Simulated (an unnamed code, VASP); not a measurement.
# NaHF2 in two plane-wave programs, part 2 of 2

One calculation is typed for both programs; each brings its own data sets. How far apart do they land? The cell is taken from a series of runs on this material, whose earlier steps may have relaxed, scaled, displaced or heated it; both programs get it as it stands.

VASP 6.6.1 and the unnamed code.

So far: The structure; the unnamed code: relaxation of cell and atoms, PBEsol, pair 1; VASP: relaxation of cell and atoms, PBEsol, pair 1; Comparison.

**5. VASP: relaxation of cell and atoms, PBEsol, pair 2**

Level of this step: PBEsol; plane waves and PAW (Na_pv, H, F) (VASP).

The relaxed volume is the usual yardstick between codes: in a stiff, nearly cubic crystal its relative difference is about their pressure difference at one cell divided by the bulk modulus.

Input file INCAR:

```
SYSTEM = NaHF2
PREC = Accurate
ENCUT = 600
EDIFF = 1E-07
NELM = 120
ISMEAR = 0
SIGMA = 0.02
LREAL = .FALSE.
ALGO = Normal
GGA = PS
NBANDS = 17
LORBIT = 11
LWAVE = .FALSE.
LCHARG = .FALSE.
ISIF = 3
IBRION = 2
NSW = 80
EDIFFG = -0.005
LASPH = .TRUE.
GGA_COMPAT = .FALSE.
NELMIN = 4
EFERMI = MIDGAP
KPAR = 2
```

Input file POSCAR:

```
NaHF2
1.0
    1.7370000000      1.0028570000      4.5833330000
   -1.7370000000      1.0028570000      4.5833330000
    0.0000000000     -2.0057150000      4.5833330000
Na H F
1 1 2
Direct
    0.0000000000      0.0000000000      0.0000000000
    0.5000000000      0.5000000000      0.5000000000
    0.4176000304      0.4176000304      0.4176000304
    0.5823999696      0.5823999696      0.5823999696
```

Input file KPOINTS:

```
Automatic mesh
0
Gamma
9 9 9
0 0 0
```

The projector-augmented-wave data sets are Na_pv, H and F (PBE family, release 64).

Run with:

```console
$ mpirun -np 2 vasp_std
```

Numbers of over 12 decimals in the logs are rounded to 6 here.

Log:

```text
[banner, memory and clock lines left out]
running    2 mpi-ranks, on    1 nodes
[...]
[... a notice as in an earlier step ...]

 LDA part: xc-table for (Slater+PW92), standard interpolation
 POSCAR, INCAR and KPOINTS ok, starting setup
[...]
entering main loop
       N       E                     dE             d eps       ncg     rms          rms(c)
DAV:   1     0.208691537235E+03    0.20869E+03   -0.13209E+04  2914   0.156E+03
DAV:   2    -0.391634110055E+01   -0.21261E+03   -0.20306E+03  3319   0.409E+02
DAV:   3    -0.186287795881E+02   -0.14712E+02   -0.14672E+02  3493   0.108E+02
DAV:   4    -0.188299971117E+02   -0.20122E+00   -0.20111E+00  3679   0.134E+01
[...]
DAV:  12    -0.177052302496E+02   -0.10938E-04   -0.20119E-05  3007   0.433E-02    0.573E-03
DAV:  13    -0.177052302296E+02    0.19945E-07   -0.23586E-06  3886   0.174E-02    0.126E-03
DAV:  14    -0.177052302898E+02   -0.60168E-07   -0.19644E-07  3020   0.409E-03
   1 F= -.17705230E+02 E0= -.17705230E+02  d E =-.177052E+02
[... from here on, the cycles between the ionic steps are left out ...]
   2 F= -.17704146E+02 E0= -.17704146E+02  d E =0.108439E-02
   3 F= -.17708716E+02 E0= -.17708716E+02  d E =-.348601E-02
   4 F= -.17708716E+02 E0= -.17708716E+02  d E =-.348540E-02
   5 F= -.17708937E+02 E0= -.17708937E+02  d E =-.221014E-03
   6 F= -.17709104E+02 E0= -.17709104E+02  d E =-.388581E-03
   7 F= -.17709017E+02 E0= -.17709017E+02  d E =-.301112E-03
   8 F= -.17709138E+02 E0= -.17709138E+02  d E =-.422665E-03
   9 F= -.17709138E+02 E0= -.17709138E+02  d E =-.422487E-03
  10 F= -.17709134E+02 E0= -.17709134E+02  d E =0.384202E-05
  11 F= -.17709139E+02 E0= -.17709139E+02  d E =-.123469E-05
[...]
reached required accuracy - stopping structural energy minimisation
```

From OUTCAR (step 5):

```text
  Total        0.0028723      0.0028723      0.0023364      0.0000000     -0.0000000     -0.0000000
  in kB        0.0967069      0.0967068      0.0786645      0.0000000     -0.0000000     -0.0000000
  external PRESSURE =       0.0906927 kB  Pullay stress =       0.0000000 kB

 POSITION                                       TOTAL-FORCE (eV/Angst)
 -----------------------------------------------------------------------------------
     -0.00000      0.00000      0.00000         0.000000      0.000000      0.000000
      0.00000     -0.00000      6.87435         0.000000      0.000000      0.000000
      0.00000     -0.00000      5.73073        -0.000000     -0.000000      0.000119
      0.00000     -0.00000      8.01796        -0.000000      0.000000     -0.000119
 -----------------------------------------------------------------------------------
    total drift:                               -0.000000      0.000000     -0.000000

  FREE ENERGIE OF THE ION-ELECTRON SYSTEM (eV)
  ---------------------------------------------------
  free  energy   TOTEN  =       -17.7091394073 eV

  energy  without entropy=      -17.7091394073  energy(sigma->0) =      -17.70913941

[... 2 parts as in an earlier step ...]

[... 2 further parts left out ...]
[key lines of the parts left out:]
E-fermi :  -0.4804
```

**6. The unnamed code: relaxation of cell and atoms, PBEsol, pair 2**

The same cell, functional, mesh and smearing now go to the unnamed code, which takes its cutoff from its data sets.

The cell is taken from a series of runs on this material, whose earlier steps may have relaxed, scaled, displaced or heated it; both programs get it as it stands.

Input file input.yaml:

```yaml
crystal:
  lattice:
    - [1.737, 1.002857, 4.583333]
    - [-1.737, 1.002857, 4.583333]
    - [0.0, -2.005715, 4.583333]
  atoms:
    - { symbol: Na, position: [1.0, 0.0, 0.0] }
    - { symbol: H, position: [0.5, 0.5, 0.5] }
    - { symbol: F, position: [0.4176, 0.4176, 0.4176] }
    - { symbol: F, position: [0.5824, 0.5824, 0.5824] }
kpoints:
  mp_grid: { grid: [9, 9, 9] }
hamiltonian:
  xc: pbesol
scf:
  occupations: { method: gaussian, width: 0.02 }
output:
  forces: true
  stress: true
  eigenvalues: true
  write_density: true
  write_potential: true
  elf: true
  volumetric_format: npy
relax:
  adjacent_minimum: "off"
  f_tol: 0.005
  max_steps: 80
  cell: { stress_tol: 0.05 }
```

Run with:

```console
$ dft run input.yaml --threads 2 --pin off --max-ram 5120MiB --backend cpu --events-out ev --progress --plain --runs-dir out
```

Log:

```text
[...]
Crystal: 4 atoms, lattice volume = 47.904 Å³
Basis set: ecut = 420 eV, 957 PW (Γ), FFT grids on a1−a2, a2, −a2+a3, exchange–correlation on 48×72×48 points (8 copies of the dense FFT grid, shifted against one another)
Bands: 16, of which v1, the nominal top of the filled ones, is band 12 counted from 1 (11 counted from 0)
Symmetry: 12 space group operations
[...]
--- Relaxed structure (4 steps of the walk, 4 accepted, 2 SCFs on fresh bases) ---
[...]
cell:  # Å, volume = 47.9511 Å³
    - [1.738510, 1.003729, 4.579871]
    - [-1.738510, 1.003729, 4.579871]
    - [0, -2.007459, 4.579871]
  atoms:
    - { symbol: Na, position: [1.0, 0.0, 0.0] }
    - { symbol: H, position: [0.500000, 0.500000, 0.5] }
    - { symbol: F, position: [0.416875, 0.416875, 0.416875] }
    - { symbol: F, position: [0.583125, 0.583125, 0.583125] }
[key lines of the parts left out:]
SCF converged after 5 iterations
Free energy (F): -3095.906993 eV
Fermi energy:    1.675563 eV
P = ⅓ Tr σ = -0.0009 GPa (-0.009 kbar)
```

It took 18 s on 2 threads of Arm Neoverse N1, shared host; peak memory 0.36 GiB.

**7. Differences**

What differs besides the data sets and the points named for the pairs above, as far as they apply: the data sets hold 24 valence electrons in the unnamed code (on its default PAW (the set named soft_2) files) and 22 in VASP. Total energies have different zeros and are not compared.

Compared:

```csv
quantity,unnamed code,VASP,difference
volume (Å³),47.95,47.59,+0.77 %
"edge a after relaxation, in the typed setting (Å)",5.000,5.000,+0.01 %
```

**8. Outcome**

```
difference in volume (relaxation of cell and atoms, PBEsol, pair 1) : 0.69 %
difference in volume (relaxation of cell and atoms, PBEsol, pair 2) : 0.77 %
```

The difference in volume is 0.77 % (relaxation of cell and atoms, PBEsol, pair 2), within the 1.2 % picked in this series as the mark of a large difference, as far as the stopping tolerances let one tell. The data sets hold unlike numbers of valence electrons (24 in the unnamed code and 22 in VASP), so part of the differences may come from the potentials. How closely two codes agree says nothing of how well the functional describes the real material.

[Lines on the potential files, build, host, timing and source positions are cut from VASP's logs without a mark.]

[Logs are printed without paths, hosts, clocks, repeated set-up lines and the standing remarks that a program may print on its own settings, such as how far it seeks lower states.]

[Hosts, paths, dates, database ids (printed as entryN), source tags and the programs' standing remarks are cut or masked in the printed files.]

[VASP runs that did not converge can be left out without a line of their own.]
